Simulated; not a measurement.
Runs of the program on PIr2. Symmetry: Fm-3m, No. 225, cubic system. Conventional cell: a = 5.535 Å, b = 5.535 Å, c = 5.535 Å, α = 90.00°, β = 90.00°, γ = 90.00°. Around Ir (site symmetry -43m) lie 4 P at 2.40 Å. Around P (site symmetry m-3m) lie 8 Ir at 2.40 Å.

```tsv
level	gap on the mesh (eV)	pressure (GPa)	relaxed volume (Å³/atom)
PBE+D3(BJ)-ATM	none	0.0	(a)
PBE+D3(BJ)	none	0.0	14.15
PBE+D4	none	0.0	14.13
PBE	none	0.0	14.53
```

Alike in all rows: task relaxation of cell and atoms; potentials or basis built-in PAW; no spin polarisation; cell relaxed; k mesh 8 × 8 × 8; cutoff (eV) 420; smearing fermi-dirac 0.05 eV.

**Question.** Fill in the values left out.

**Answer.** (a) 14.23.

Caveats: the plane-wave basis is chosen anew once the cell has moved, so the energies of steps on either side of that aren't comparable; pairwise dispersion overbinds metals, which lowers pressure and volume (some runs).

A k mesh can miss the band edges, and the runs leave out spin-orbit coupling on Ir.

A gap of «none» marks a metal or a gap under the smearing width.

Time and hardware: 4 timed runs behind this (inputs of 3 atoms) took 2.6 to 5.2 s of wall time each, on 2 threads of Arm Neoverse V2. Of these: PBE+D4 cell relaxation, 2.6 s; PBE cell relaxation, 5.2 s. Each time covers all that its run computed. The hosts were shared, so the times are rough. The program was a development build.
